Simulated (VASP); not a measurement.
Crystal: YbB6.

```xyz
7
Lattice="4.1444 0.0000 0.0000 0.0000 4.1444 0.0000 0.0000 0.0000 4.1444" Properties=species:S:1:pos:R:3 pbc="T T T"
Yb    0.0000    0.0000    0.0000
B     2.0722    2.0722    3.2865
B     2.0722    2.0722    0.8579
B     2.0722    3.2865    2.0722
B     3.2865    2.0722    2.0722
B     2.0722    0.8579    2.0722
B     0.8579    2.0722    2.0722
```

Base run:

- Program: VASP 6.6.1
- Functional: RPBE
- Potentials or basis: VASP PAW PBE potentials, release 64 (Yb, B)
- Cutoff: 520 eV
- k mesh: 5 × 5 × 5
- Occupations: fermi-dirac, width 0.05 eV
- Spin: collinear spin, ferromagnetic start
- Starting moments: [1.0, 0.0, 0.0, 0.0, 0.0, 0.0, 0.0] μB

Its results: pressure 3.4 GPa; net moment 0.00 μB per cell; largest force 1.772 eV/Å.

Q: The run is repeated on the same cell with these changes: functional from RPBE to r2SCAN; further incar settings from ALGO = Fast; EDIFF = 1e-06 to ALGO = Normal; EDIFF = 1e-06. What comes out?

A: Pressure -1.8 GPa; net moment -0.08 μB per cell; site moments Yb -0.08; B -0.00 μB; largest force 1.660 eV/Å.

Caveats: the PAW data sets were made with another functional, which shifts forces and pressure a little.

Wall-clock times with 7 atoms in the input: RPBE band structure, 5.9 min; r2SCAN band structure, 13 min. They ran on one MPI rank of AMD EPYC 9R45 (Zen 5). Launch command: `mpirun -np 1 vasp_std > vasp.out`. Each time covers all that its run computed. The hosts were shared, so the times are rough.
